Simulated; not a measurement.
**ThN: how well frozen cores do**

Does the method matter for ThN? The same cell, functional and mesh are run with all-electron LAPW, PAW on the default files and all-electron PAW on datasets made for the crystal.

Program: an electronic-structure code. Level of theory: DFT PBE, scalar-relativistic. These are calculated values, not measurements.

## (1) The structure to begin with

Symmetry: Fm-3m, No. 225, cubic system. Conventional cell: a = 5.150 Å, b = 5.150 Å, c = 5.150 Å, α = 90.00°, β = 90.00°, γ = 90.00°. Around Th (site symmetry m-3m) lie 6 N at 2.58 Å. N (site symmetry m-3m) has 6 Th at 2.58 Å as nearest neighbours.

Structure file:

```cif
data_structure
_symmetry_space_group_name_H-M 'Fm-3m'
_symmetry_Int_Tables_number 225
_cell_length_a 5.1500
_cell_length_b 5.1500
_cell_length_c 5.1500
_cell_angle_alpha 90.000
_cell_angle_beta 90.000
_cell_angle_gamma 90.000
_cell_volume 136.59
loop_
_atom_site_label
_atom_site_type_symbol
_atom_site_symmetry_multiplicity
_atom_site_Wyckoff_symbol
_atom_site_fract_x
_atom_site_fract_y
_atom_site_fract_z
_atom_site_occupancy
Th1 Th 4 b 0.50000 0.00000 0.00000 1
N1 N 4 a 0.00000 0.00000 0.00000 1
```

The file gives the conventional cell by its symmetry; the runs use the cell typed in the input.

Structure: COD 1538279, as refined from experiment and not relaxed.

Atoms are numbered in the order of the input: Th1, N2.

## (2) All-electron LAPW

File input.yaml:

```yaml
crystal:
  lattice:
    - [0.0, 2.575, 2.575]
    - [2.575, 0.0, 2.575]
    - [2.575, 2.575, 0.0]
  atoms:
    - { symbol: Th, position: [0.5, 0.5, 0.5] }
    - { symbol: "N", position: [0.0, 0.0, 0.0] }
kpoints:
  mp_grid: { grid: [10, 10, 10] }
  band_path:
    path:
      - [0.0, 0.0, 0.0]
      - [0.5, 0.0, 0.5]
      - [0.625, 0.25, 0.625]
      - [0.375, 0.375, 0.75]
      - [0.0, 0.0, 0.0]
      - [0.5, 0.5, 0.5]
      - [0.5, 0.25, 0.75]
      - [0.5, 0.0, 0.5]
    npoints: 8
scf:
  occupations: { method: fermi_dirac, width: 0.02 }
hamiltonian:
  xc: pbe
  pseudopotentials: { kind: all_electron, lapw: { basis_error: 0.0005 } }
output:
  forces: true
  stress: true
  eigenvalues: true
  fatbands: true
  populations: true
  dos: { projected: true, de: 0.2, e_range: [-14, 8] }
```

The log of the run, cut to the lines that bear on the results:

```text
Th: projections on atomic orbitals take those of the free atom 1s2 2s2 2p6 3s2 3p6 3d10 4s2 4p6 4d10 4f14 5s2 5p6 5d10 5f0 6s2 6p6 6d2 7s2, of charge +0.00 (hamiltonian.pseudopotentials.projection_atoms)
N: projections on atomic orbitals take those of the free atom 1s2 2s2 2p3, of charge +0.00 (hamiltonian.pseudopotentials.projection_atoms)
LAPW: plane waves up to 8.151 Å⁻¹, error target 5.0e-4 eV per atom; small_component_spin mean_spin; N in spheres of 1.159 Å, 7 of its electrons in bands, Dirac shells []; Th in spheres of 1.416 Å, 44 of its electrons in bands, Dirac shells []
[...]
Pseudopotentials: kind: all_electron
Pseudopotential: Th, LAPW, valence charge 44, Koelling and Harmon's equation, gaussian nucleus
Pseudopotential: N, LAPW, valence charge 7, Koelling and Harmon's equation, gaussian nucleus
Functional definition: PBE
[...]
Crystal: 2 atoms, lattice volume = 34.148 Å³
Basis set: ecut = 253.10089766011865 eV, 331 PW (Γ), exchange–correlation at level 2
Bands: 31, of which v1, the nominal top of the filled ones, is band 26 counted from 1 (25 counted from 0)
Symmetry: 48 space group operations
Space group: Fm-3m (ITA 225), of the structure as read, at distance tolerance 3.2e-5 Å
k-points: 47 of 1000
[...]
SCF iter   1: F=—  HF=-720797.780217 eV  |F-HF|=—  |Δ(HF+E_count)|=         —  Δρ=8.42e-2  dr2=3.79e0  ethr=7.43e-3  ⟨swp⟩=2.0  Hψ=8814  notcnv=0
[...]
the basis was enlarged: its passes take 443.3 KiB over the memory plan, 1 of 1 planned eigensolver slots
[...]
SCF iter   9: F=-720796.016122 eV  HF=-720796.016122 eV  |F-HF|=4.10e-8  |Δ(HF+E_count)|=   2.64e-7  Δρ=7.81e-6  dr2=3.59e-8  ethr=1.52e-9  ⟨swp⟩=2.0  Hψ=4494  notcnv=0
[...]
NSCF: frozen V_eff on 57 k-points
SCF converged after 9 iterations
Free energy (F): -720796.016122 eV
[...]
E sigma→0 (E₀):  -720796.015387 eV
Entropy (-TS):   -0.001471 eV (-0.736 meV/atom)
Fermi energy:    22.018255 eV
[...]
--- Forces (eV/Å), atoms counted from 1 ---
  atom   1  Th     0.00000000    -0.00000000    -0.00000000
  atom   2  N     -0.00000000     0.00000000    -0.00000000
[...]
--- Stress (GPa, compression-positive) ---
        2.487474       0.000000      -0.000000
        0.000000       2.487474      -0.000000
       -0.000000      -0.000000       2.487474
  P = ⅓ Tr σ = 2.4875 GPa (24.875 kbar)
--- Band table (eV; the first three rows and the last of 47) ---
[...]
--- Löwdin populations: 2 sites ---
  site symbol       q [e]
     0     Th     89.4149
     1      N      7.5516
  spilling = 0.000345 (of n_electrons = 97.000000)
```

Run time: 11 s. Hardware: 1 thread, shared host.

Read from it: pressure 2.49 GPa; no gap.

At the corners of the path (eV, zero at the Fermi level):

| point | band 22 | band 23 | band 24 | band 25 | band 26 | band 27 | band 28 |
| --- | --- | --- | --- | --- | --- | --- | --- |
| Γ | -14.21 | -2.75 | -2.75 | -2.75 | 0.93 | 1.08 | 1.08 |
| X | -14.29 | -2.34 | -2.06 | -2.06 | -1.18 | 2.44 | 2.60 |
| U | -13.17 | -3.52 | -3.00 | -1.63 | -0.58 | 2.00 | 2.22 |
| K | -13.17 | -3.52 | -3.00 | -1.63 | -0.58 | 2.00 | 2.22 |
| Γ | -14.21 | -2.75 | -2.75 | -2.75 | 0.93 | 1.08 | 1.08 |
| L | -11.52 | -5.68 | -4.28 | -4.28 | 1.67 | 2.17 | 2.17 |
| W | -12.92 | -4.22 | -1.91 | -1.91 | 0.50 | 0.50 | 2.73 |
| X | -14.29 | -2.34 | -2.06 | -2.06 | -1.18 | 2.44 | 2.60 |

States per cell in windows of 1 eV (zero at the Fermi level; grid of 0.20 eV, so sharp peaks spill over the borders):

| from | to | total | Th 5f | N 2p | Th 6d |
| --- | --- | --- | --- | --- | --- |
| -10 | -9 | 0.00 | 0.00 | 0.00 | 0.00 |
| -9 | -8 | 0.00 | 0.00 | 0.00 | 0.00 |
| -8 | -7 | 0.00 | 0.00 | 0.00 | 0.00 |
| -7 | -6 | 0.00 | 0.00 | 0.00 | 0.00 |
| -6 | -5 | 0.13 | 0.00 | 0.06 | 0.05 |
| -5 | -4 | 1.29 | 0.06 | 0.71 | 0.34 |
| -4 | -3 | 2.10 | 0.12 | 1.33 | 0.52 |
| -3 | -2 | 2.14 | 0.16 | 1.36 | 0.43 |
| -2 | -1 | 0.58 | 0.04 | 0.30 | 0.19 |
| -1 | 0 | 0.68 | 0.18 | 0.07 | 0.41 |
| 0 | 1 | 0.90 | 0.38 | 0.06 | 0.42 |
| 1 | 2 | 1.35 | 0.76 | 0.04 | 0.51 |
| 2 | 3 | 4.54 | 3.82 | 0.09 | 0.44 |

## (3) PAW on the default files

input.yaml, as its differences from that of step 2:

```diff
@@ -25,3 +25,3 @@
   xc: pbe
-  pseudopotentials: { kind: all_electron, lapw: { basis_error: 0.0005 } }
+  pseudopotentials: { kind: paw }
 output:
@@ -30,4 +30,5 @@
   eigenvalues: true
-  fatbands: true
+  efg: { contact_densities: true }
   populations: true
+  bader: true
   dos: { projected: true, de: 0.2, e_range: [-14, 8] }
```

The log of the run:

```text
Th: projections on atomic orbitals take those of the free atom [Xe 4f14 5d10] 5f0 6s2 6p6 6d2 7s2, of charge +0.00 (hamiltonian.pseudopotentials.projection_atoms); the dataset's partial waves leave at most 9.8e-5 of an orbital's norm unspanned inside its sphere
Th: output.efg is read without spin–orbit coupling, which moves field gradients at and beside such atoms by some per cent and up to a factor of two; PAW files take it under magnetization.noncollinear and magnetization.spin_orbit
Engine: dft
Pseudopotentials: kind: paw
Pseudopotential: Th, paw, valence charge 12, recommended cutoff 420 eV (normal)
Pseudopotential: N, paw, valence charge 5, recommended cutoff 420 eV (normal)
Functional definition: PBE
  parameter kappa = 0.804
  parameter beta = 0.06672455060314922
  exchange = pbe_x(kappa = kappa, mu = beta*pi^2/3)
  correlation = pbe_c(beta = beta)
Crystal: 2 atoms, lattice volume = 34.148 Å³
Basis set: ecut = 420 eV, 645 PW (Γ), exchange–correlation on 50×50×50 points (8 copies of the dense FFT grid, shifted against one another)
Bands: 13, of which v1, the nominal top of the filled ones, is band 9 counted from 1 (8 counted from 0)
Symmetry: 48 space group operations
Space group: Fm-3m (ITA 225), of the structure as read, at distance tolerance 3.2e-5 Å
k-points: 47 of 1000
Non-local potential: Th, projectors of the file, l = 0: 3, l = 1: 2, l = 2: 2, l = 3: 3
Non-local potential: N, projectors of the file, l = 0: 2, l = 1: 2, l = 2: 1
PAW form: soft (Blöchl's): semilocal exchange-correlation on the pseudo side does not see the compensation charge
PAW one-centre angular grid: Th, 590 points (default); XC on 64 Gauss nodes
PAW one-centre angular grid: N, 110 points (default); XC on 64 Gauss nodes
Initial density: superposition of atomic densities (neutral atoms: chi_scale 0, normalization atom), corrected by the library's trained network
Initial wavefunctions: pseudopotential atomic-orbital guess
Functional: x = pbe(κ = 0.804, μ = 0.2195149727645171), c = pbe(β = 0.06672455060314922)
SCF iter   1: F=—  HF=-13620.755765 eV  |F-HF|=—  |Δ(HF+E_count)|=         —  Δρ=2.41e-3  dr2=4.42e-4  ethr=1.77e-3  ⟨swp⟩=4.7  Hψ=2834  notcnv=0
preconditioner: auto → none  [metal: Δε(μ)=0.046 eV  Ē_g=12.358 eV  σ=0.020 eV  W_gap=0.50  n_scr=8 (ndim 8)  ℏωp=24.6 eV  f_vac=0.000  D(μ)=1.18/eV (n_scr^D=14)  sad-step TF]
SCF iter   2: F=—  HF=-13620.757388 eV  |F-HF|=—  |Δ(HF+E_count)|=   1.62e-3  Δρ=1.38e-3  dr2=1.77e-4  ethr=2.60e-6  ⟨swp⟩=2.4  Hψ=1601  notcnv=0
SCF iter   3: F=—  HF=-13620.757670 eV  |F-HF|=—  |Δ(HF+E_count)|=   2.81e-4  Δρ=1.07e-3  dr2=5.24e-4  ethr=1.04e-6  ⟨swp⟩=2.0  Hψ=1193  notcnv=0  defer=2
SCF iter   4: F=—  HF=-13620.757556 eV  |F-HF|=—  |Δ(HF+E_count)|=   1.13e-4  Δρ=1.29e-4  dr2=3.31e-6  ethr=1.04e-6  ⟨swp⟩=2.0  Hψ=929  notcnv=0  defer=2
SCF iter   5: F=—  HF=-13620.757554 eV  |F-HF|=—  |Δ(HF+E_count)|=   2.56e-6  Δρ=5.26e-5  dr2=3.40e-7  ethr=1.95e-8  ⟨swp⟩=2.7  Hψ=1013  notcnv=0  defer=2
SCF iter   6: F=-13620.757554 eV  HF=-13620.757554 eV  |F-HF|=2.66e-10  |Δ(HF+E_count)|=   4.37e-7  Δρ=7.68e-6  dr2=1.63e-8  ethr=5.88e-10  ⟨swp⟩=6.0  Hψ=2857  notcnv=0
SCF 1 converged in 6 iterations: F = -13620.757554 eV  dr2 = 1.63e-8
NSCF: frozen V_eff on 57 k-points
SCF converged after 6 iterations
Free energy (F): -13620.757554 eV
Harris-Foulkes:  -13620.757554 eV  (|F-HF|=2.66e-10)
Internal energy: -13620.756091 eV  (E = F + TS)
E sigma→0 (E₀):  -13620.756823 eV
Entropy (-TS):   -0.001463 eV (-0.732 meV/atom)
Fermi energy:    16.914138 eV
--- Per-component energies (eV) ---
  E_band       = 58.921889
  E_kinetic    = 358.176578
  E_local      = -399.846469  (includes V_loc(G=0)·N_el)
  E_nonlocal   = 204.461701
  E_hartree    = 108.662383
  E_xc         = -450.663343
  E_vxc        = -256.181463  (∫ρ·V_xc dr)
  E_paw        = -12175.483174  (= ΣΔE_a)
  E_vpaw       = -65.011257  (= ΣTr[D̂ρ^β])
  E_aug_tail   = 0.000089  (compensation charges beyond the density's cutoff)
  E_ewald      = -1266.063855
  E_smearing   = -0.001463  (= −TS)
  E_closure    = -0.000000  (closes the sum)
  Σ components = -13620.757554   (vs F -13620.757554, Δ=0.00e0)
--- Forces (eV/Å), atoms counted from 1 ---
  atom   1  Th     0.00000000    -0.00000000    -0.00000000
  atom   2  N     -0.00000000     0.00000000    -0.00000000
  max |Σ_I F_I| component: 1.37e-29 eV/Å
--- Stress (GPa, compression-positive) ---
        2.401986      -0.000000      -0.000000
        0.000000       2.401986      -0.000000
       -0.000000      -0.000000       2.401986
  P = ⅓ Tr σ = 2.4020 GPa (24.020 kbar)
--- PAW observables at the nuclei: V_zz in 10²¹ V/m², potentials from the cell's mean, atoms counted from 1 ---
  atom   1  Th V_zz =    -0.000000   η = 0.0000   by run symmetry: forbidden
            electrostatic potential = -20424.190636 V   contact ρ = 31074663.697817 e/Å³
  atom   2  N  V_zz =    +0.000000   η = 0.0000   by run symmetry: forbidden
            electrostatic potential = -527.527409 V   contact ρ = 1416.358893 e/Å³
--- Band table (eV; the first three rows and the last of 47) ---
  k-point 0: bands = ["-22.1812", "0.6945", "0.6945", "0.6945", "2.6991", "14.1612", "14.1612", "14.1612", "17.8403", "17.9929", "17.9929", "17.9929", "18.3458"]
  k-point 1: bands = ["-22.1617", "0.1321", "0.6753", "0.6753", "3.2286", "13.7359", "13.9726", "13.9726", "17.1955", "18.1127", "18.1127", "18.8749", "18.9891"]
  k-point 2: bands = ["-22.1103", "-0.8132", "0.6254", "0.6254", "4.0819", "12.8730", "13.5352", "13.5352", "16.9921", "18.4155", "18.4155", "19.6938", "20.3644"]
  k-point 46: bands = ["-21.9047", "-1.0364", "-0.7286", "-0.6481", "3.8587", "12.8884", "14.8095", "15.2143", "16.6706", "18.1302", "19.5661", "19.7145", "20.1174"]
--- Löwdin populations: 2 sites ---
  site symbol       q [e]
     0     Th     11.4449
     1      N      5.5168
  spilling = 0.002250 (of n_electrons = 17.000000)
--- Bader charges: 2 sites ---
  site symbol  charge [e]  shift [e]
     0     Th      1.8533     0.0000
     1      N     -1.8533     0.0000
  estimated error of the sums over rays = 3.6e-4 e
```

Run time: 8.7 s. Hardware: 1 thread, shared host.

In short: pressure 2.40 GPa; no gap.

| atom | Bader charge (e) | basin volume (Å³) |
| --- | --- | --- |
| Th1 | +1.85 | 20.40 |
| N2 | -1.85 | 13.74 |

## (4) All-electron PAW on datasets made for the crystal

input.yaml, as its differences from that of step 3:

```diff
@@ -25,3 +25,3 @@
   xc: pbe
-  pseudopotentials: { kind: paw }
+  pseudopotentials: { kind: all_electron, datasets: crystal }
 output:
@@ -31,4 +31 @@
   efg: { contact_densities: true }
-  populations: true
-  bader: true
-  dos: { projected: true, de: 0.2, e_range: [-14, 8] }
```

The log of the run, cut to the lines that bear on the results:

```text
[...]
Th: output.efg is read without spin–orbit coupling, which moves field gradients at and beside such atoms by some per cent and up to a factor of two; PAW files take it under magnetization.noncollinear and magnetization.spin_orbit
[...]
Pseudopotentials: kind: all_electron
Pseudopotential: Th, paw, valence charge 22, recommended cutoff 320 eV (normal), Koelling and Harmon's equation, gaussian nucleus
Pseudopotential: N, paw, valence charge 5, recommended cutoff 320 eV (normal), Koelling and Harmon's equation, gaussian nucleus
Functional definition: PBE
[...]
Crystal: 2 atoms, lattice volume = 34.148 Å³
Basis set: ecut = 320 eV, 459 PW (Γ), exchange–correlation on 48×48×48 points (8 copies of the dense FFT grid, shifted against one another)
Bands: 13, of which v1, the nominal top of the filled ones, is band 9 counted from 1 (8 counted from 0)
Symmetry: 48 space group operations
[...]
  atom   1  Th     0.00000000    -0.00000000     0.00000000
  atom   2  N     -0.00000000     0.00000000     0.00000000
[...]
--- Stress (GPa, compression-positive) ---
        2.488446       0.000000       0.000000
        0.000000       2.488446       0.000000
        0.000000       0.000000       2.488446
  P = ⅓ Tr σ = 2.4884 GPa (24.884 kbar)
  It holds what live shells' own plane waves past their cutoff add
--- PAW observables at the nuclei: V_zz in 10²¹ V/m², potentials from the cell's mean, atoms counted from 1 ---
  atom   1  Th V_zz =    +0.000000   η = 0.0000   by run symmetry: forbidden
            electrostatic potential = -20424.271620 V   contact ρ = 31047124.722510 e/Å³
  atom   2  N  V_zz =    +0.000000   η = 0.0000   by run symmetry: forbidden
            electrostatic potential = -527.589351 V   contact ρ = 1416.618740 e/Å³
--- Band table (eV; the first three rows and the last of 47) ---
  k-point 0: bands = ["-17.0721", "5.8013", "5.8013", "5.8013", "7.8038", "19.2650", "19.2650", "19.2650", "22.9473", "23.0936", "23.0936"]
[...]
```

It took 8.8 s on 1 thread, shared host.

In short: pressure 2.49 GPa; no gap.

| atom | contact density (e/Å³) |
| --- | --- |
| Th1 | 3.104712e+07 |
| N2 | 1416.619 |

## (5) The methods compared

```
          method  pressure (GPa)  SCF cycles, all passes
            LAPW            2.49                       9
             PAW            2.40                       6
crystal datasets            2.49                      10
```

## (6) What came out

| quantity | value |
| --- | --- |
| pressure | LAPW 2.49, PAW 2.40, crystal datasets 2.49 GPa |
| gap (LAPW) | none |
| Bader charges (PAW) | Th1 +1.85, N2 -1.85 e |

What this shows: At this geometry the cell is under compression of 2.5 GPa, so it would expand if let go. With 51 electrons in the bands of a cell, and no spin, a band must be partly filled: it is a metal at this level. Th 6d carries the largest share, 54 %, of the projected states within 0.3 eV of the Fermi level. In pressure, PAW differs from LAPW by -0.09 GPa. Spin-orbit coupling is left out, though the cell holds Th; in elements this heavy it can shift bands and gaps by tenths of an eV. ThN has an odd count of electrons, so a run without spin can force a false metal and spoil its energy.
